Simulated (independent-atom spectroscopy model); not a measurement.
Neutron scattering length density of CaSn

Material: CaSn, density 4.331 g/cm³ (from a DFT-relaxed cell). Calculated from tabulated bound coherent scattering lengths (real part) and cross sections, with absorption scaled as 1/v; nuclear scattering only.

Wavelength 1.54 Å.

```
Scattering length density                                : 1.79 × 10⁻⁶ Å⁻²
Critical q                                               : 0.00950 Å⁻¹
Absorption coefficient                                   : 0.0149 cm⁻¹
Incoherent coefficient                                   : 0.00118 cm⁻¹
N × coherent cross section (no crystal structure)        : 0.126 cm⁻¹
1/e length, absorption and incoherent                    : 623 mm
X-ray scattering length density at Cu Kα (rₑNΣf₁, Henke) : 32.6 × 10⁻⁶ Å⁻²
```
